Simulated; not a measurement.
Varying the input for Sr

All trials start from this input:

```yaml
crystal:
  lattice:
    - [10.9876299658, 0.0, 0.0]
    - [-5.4938149829, 9.5155666777, 0.0]
    - [0.0, 0.0, 4.42111191]
  atoms:
    - { symbol: Sr, position: [0.0, 0.0, 0.0] }
basis:
  ecutwfc: 420
kpoints:
  mp_grid: { grid: [3, 3, 4] }
hamiltonian:
  xc: pbe
scf:
  occupations: { method: gaussian, width: 0.1 }
output:
  forces: true
  stress: true
  eigenvalues: true
```

Command:

```bash
dft run input.yaml --threads 1 --pin off --max-ram 1331MiB --backend cpu --events-out ev --progress --plain --runs-dir out
```

The run converges in 6 SCF iterations on 9 irreducible k-points: pressure 0.07 GPa.

These settings were drawn at random to show what each does; none of the numbers is a converged property of the crystal. Each trial's input is given as a difference from the reference's; energies are extrapolated to zero smearing where there is one, and pressure is positive in compression.

Trial 1 (the one atom moved, which only shifts the crystal as a whole):

```diff
 crystal:
   atoms:
-    - { symbol: Sr, position: [0.0, 0.0, 0.0] }
+    - { symbol: Sr, position: [0.0, 0.0, 0.0113093722] }
 kpoints:
-  mp_grid: { grid: [3, 3, 4] }
+  mp_grid: { kspacing: 1.1 }
```

The run converges in 7 SCF iterations on 2 irreducible k-points: energy 355 meV per atom above the reference, pressure 0.15 GPa.

Trial 2:

```diff
 hamiltonian:
+  dispersion: none
```

The run converges in 6 SCF iterations on 9 irreducible k-points: pressure 0.07 GPa.

Trial 3:

```diff
 hamiltonian:
-  xc: pbe
+  xc: blyp
 scf:
+  eigensolver: { kind: davidson, full_accuracy: true }
+  max_iter: 97
```

The run converges in 6 SCF iterations on 9 irreducible k-points: pressure 0.10 GPa, gap on the sampled k-points 0.53 eV.

Trial 4:

```diff
 basis:
-  ecutwfc: 420
+  ecutwfc: -300
 hamiltonian:
-  xc: pbe
+  xc: r2scan
 scf:
+  eigensolver: { real_solve: false }
+  max_iter: 40
 output:
-  forces: true
+  forces: false
```

The program refuses the input:

```text
Error: invalid value for `basis.ecutwfc`: must be finite and > 0; got -300 eV
```

Trial 5:

```diff
-basis:
-  ecutwfc: 420
+basis: {}
 hamiltonian:
+  dispersion: none
+  pseudopotentials: { kind: nc }
```

The run converges in 6 SCF iterations on 9 irreducible k-points: at 925 eV, the cutoff that these potentials take when none is typed, pressure 0.07 GPa.

Trial 6:

```diff
 basis:
-  ecutwfc: 420
+  ecutwfc: "42 Ry"
 kpoints:
-  mp_grid: { grid: [3, 3, 4] }
+  mp_grid: { kspacing: 0.58 }
+  band_path: { path: [VBM, CBM], npoints: 5 }
 scf:
-  occupations: { method: gaussian, width: 0.1 }
+  occupations: { method: tetrahedron_uncorrected }
+  max_iter: 80
+  convergence: { dr2_threshold: "1e-7 eV" }
```

The run converges in 8 SCF iterations on 4 irreducible k-points: energy 197 meV per atom below the reference, pressure -0.01 GPa, gap on the sampled k-points 1.33 eV. It warns that the printed bands weren't solved further after the SCF; that the SCF threshold is loose for the stress.

Trial 7 (volume scaled):

```diff
 crystal:
   lattice:
-    - [10.9876299658, 0.0, 0.0]
-    - [-5.4938149829, 9.5155666777, 0.0]
-    - [0.0, 0.0, 4.42111191]
+    - [11.4781609139, 0.0, 0.0]
+    - [-5.739080457, 9.9403789402, 0.0]
+    - [0.0, 0.0, 4.6184877066]
   atoms:
-    - { symbol: Sr, position: [0.0, 0.0, 0.0] }
+    - { symbol: Sr, position: [0.0, 0.0, 0.0], spin: 2.0 }
 basis:
-  ecutwfc: 420
+  ecutwfc: 200
 scf:
+  lower_state_search: "off"
 output:
+  populations: true
+magnetization:
+  spin_polarized: true
```

The run converges in 14 SCF iterations on 9 irreducible k-points: energy 342 meV per atom above the reference, pressure 0.01 GPa (unreliable at so low a cutoff), gap on the sampled k-points 0.41 eV, cell moment 0.00 μB. It warns that the cutoff lies under the recommended one, 420 eV for these potentials; that the starting moments were lost.

Trial 8 (the one atom moved, which only shifts the crystal as a whole):

```diff
 crystal:
   atoms:
-    - { symbol: Sr, position: [0.0, 0.0, 0.0] }
+    - { symbol: Sr, position: [0.268, 0.255, 0.682] }
 basis:
-  ecutwfc: 420
+  ecutwfc: "22 Ry"
 kpoints:
-  mp_grid: { grid: [3, 3, 4] }
+  mp_grid: { kspacing: 0.49 }
 hamiltonian:
-  xc: pbe
+  xc: lda
```

The run converges in 7 SCF iterations on 4 irreducible k-points: pressure -0.04 GPa, gap on the sampled k-points 1.41 eV. It warns that the cutoff lies under the recommended one, 420 eV for these potentials.

Trial 9:

```diff
 kpoints:
-  mp_grid: { grid: [3, 3, 4] }
+  mp_grid: { grid: [2, 2, 3] }
```

The run converges in 6 SCF iterations on 4 irreducible k-points: energy 197 meV per atom below the reference, pressure -0.01 GPa, gap on the sampled k-points 1.33 eV.

Trial 10:

```diff
 hamiltonian:
+  dispersion: d3bj
 scf:
-  occupations: { method: gaussian, width: 0.1 }
+  occupations: { method: fermi_dirac, width: "600 K" }
 output:
-  stress: true
+  stress: false
```

The run converges in 6 SCF iterations on 9 irreducible k-points.

Trial 11 (volume scaled):

```diff
 crystal:
   lattice:
-    - [10.9876299658, 0.0, 0.0]
-    - [-5.4938149829, 9.5155666777, 0.0]
-    - [0.0, 0.0, 4.42111191]
+    - [12.0224908992, 0.0, 0.0]
+    - [-6.0112454496, 10.4117825355, 0.0]
+    - [0.0, 0.0, 4.837510716]
 basis:
+  precision: f64
 kpoints:
-  mp_grid: { grid: [3, 3, 4] }
+  mp_grid: { kspacing: 1.1 }
 scf:
+  n_extra_bands: 1
+  eigensolver: { mixed_precision: false }
+  max_iter: 40
```

The run converges in 7 SCF iterations on 2 irreducible k-points: energy 260 meV per atom above the reference, pressure 0.07 GPa, gap on the sampled k-points 0.51 eV.

Trial 12:

```diff
 basis:
+  ecutrho_ratio: 2
 hamiltonian:
-  xc: pbe
+  xc: blyp
+  dispersion: d3bj
 scf:
+  max_iter: 78
```

The run converges in 7 SCF iterations on 9 irreducible k-points: pressure 0.17 GPa, gap on the sampled k-points 0.53 eV. It warns that the density cutoff lies under the recommended one.

Wall times, where recorded: LDA single point, 2.3 s; PBE+D3(BJ) single point, 4.5 s; PBE single point (8 runs), 3.9 to 41 s each; BLYP+D3(BJ) single point, 6.8 s; BLYP single point, 8.1 s. They ran on one thread (processor not recorded). Each time covers all that its run computed. The program was a development build.
